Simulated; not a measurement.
Here is a calculation.

The input input.yaml:

```yaml
crystal:
  lattice:
    - [1.9341189539, -5.5289978241, 0.0]
    - [1.9341189539, 5.5289978241, 0.0]
    - [0.0, 0.0, 3.86175071]
  atoms:
    - { symbol: Ge, position: [0.13830015, 0.86169985, 0.25] }
    - { symbol: Ge, position: [0.86169985, 0.13830015, 0.75] }
    - { symbol: S, position: [0.35090328, 0.64909672, 0.25] }
    - { symbol: S, position: [0.64909672, 0.35090328, 0.75] }
kpoints:
  mp_grid: { grid: [7, 7, 7] }
scf:
  occupations: { method: fermi_dirac, width: 0.05 }
hamiltonian:
  xc: pbe
  pseudopotentials: { kind: all_electron, lapw: { basis_error: 0.001 } }
output:
  forces: true
  stress: true
  eigenvalues: true
  populations: true
```

Potentials or basis: all-electron LAPW, scalar-relativistic.

Command:

```bash
$ dft run input.yaml --threads 2 --pin off --max-ram 6144MiB --backend cpu --events-out ev --progress --plain --runs-dir out
```

(1) What does it give for the Loewdin charges?

(2) Estimate the largest force.

Answers

(1) Ge +0.28; S -0.20 e.

(2) 0.246 eV/Å.

Caveat: an odd mesh through Γ misses points on the zone boundary, where band edges often lie.

Cost: a run of the PBE single point behind this (4 atoms in its input) needed 30 s of wall time on 2 threads of Arm Neoverse V1, with a peak memory of 0.56 GiB. The host was shared with other jobs. The program was a development build.
